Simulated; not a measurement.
SrAuSi3

Level of theory: DFT, PBE, scalar-relativistic, no spin polarisation; plane waves to 420 eV with PAW datasets, 10×10×10 k-mesh, Gaussian smearing of 0.05 eV. The datasets are the program's generated set soft_2.

```
Au Si Sr
1.0
    -2.21676    2.21676    5.01448
     2.21676   -2.21676    5.01448
     2.21676    2.21676   -5.01448
Au Si Sr
1 3 1
Direct
  0.63193 0.63193 0.00000
  0.37958 0.37958 0.00000
  0.25611 0.75611 0.50000
  0.75611 0.25611 0.50000
  0.99877 0.99877 0.00000
```

The chain of runs began from a structure of the Materials Project database, expanded in volume; all values here are this work's own. Such entries can be computed or ordered models and not known phases.

The cell above was scaled in volume, and shape and atoms were relaxed at each volume within its symmetry. Energies are counted from the cell above.

Cell and atoms are those of this level's equilibrium.

```csv
V (Å³/atom),ΔE (meV/atom),P from the stress (GPa)
18.629,17.05,5.34
18.924,8.73,3.71
19.319,2.09,1.75
19.713,0.00,0.00
20.107,1.98,-1.55
20.502,7.57,-2.92
21.093,21.78,-4.68
21.684,41.84,-6.12
```

Problem. Do the energies and the pressures agree? Compare −ΔE/ΔV between neighbouring points (1 meV/Å³ = 0.1602 GPa) with the mean of their pressures.

Solution. 
| interval (Å³/atom) | −ΔE/ΔV (GPa) | mean P (GPa) |
| --- | --- | --- |
| 18.63 to 18.92 | 4.5 | 4.5 |
| 18.92 to 19.32 | 2.7 | 2.7 |
| 19.32 to 19.71 | 0.8 | 0.9 |
| 19.71 to 20.11 | -0.8 | -0.8 |
| 20.11 to 20.50 | -2.3 | -2.2 |
| 20.50 to 21.09 | -3.9 | -3.8 |
| 21.09 to 21.68 | -5.4 | -5.4 |
They differ by 0.05 GPa at most.

Problem. What do the two routes give for V0, B0 and B0′?

Solution. A third-order Birch–Murnaghan fit of the energies: V0 = 19.71 Å³/atom, B0 = 82 GPa, B0′ = 5.2. A polynomial of P in ln V, with B = −dP/d ln V at P = 0: V0 = 19.71 Å³/atom, B0 = 82 GPa, B0′ = 5.0.

B0·V0 = 82.3 GPa × 19.71 Å³ = 10.13 eV/atom sets the scale: near the minimum ΔE ≈ ½ B0 V0 x², with x = V/V0 − 1, and a pressure of 0.8 GPa squeezes the volume by about 1 %. At the ends of the curve: x = −5.5 % predicts 15.2 meV/atom and the run gives 17.1; x = +10.0 % predicts 50.9 meV/atom and the run gives 41.8. The lopsidedness is anharmonic: atoms resist being pushed together more than being pulled apart.

For elements this heavy, spin–orbit coupling would shift levels and gaps; it isn't included here. The cell is a metal with an odd number of electrons, and spin polarisation wasn't tried.

Wall time of the runs with 5 atoms in the input, where recorded: PBE fixed-volume relaxation (7 runs), 24 to 29 s each; PBE single point, 48 s. They ran on 4 threads of Arm Neoverse V2. Launch command: `dft run input.yaml --threads 4 --pin off --max-ram 7168MiB --backend cpu --events-out ev --progress --plain --runs-dir out`. This isn't a like-for-like benchmark. The hosts were shared, and the program was a development build.
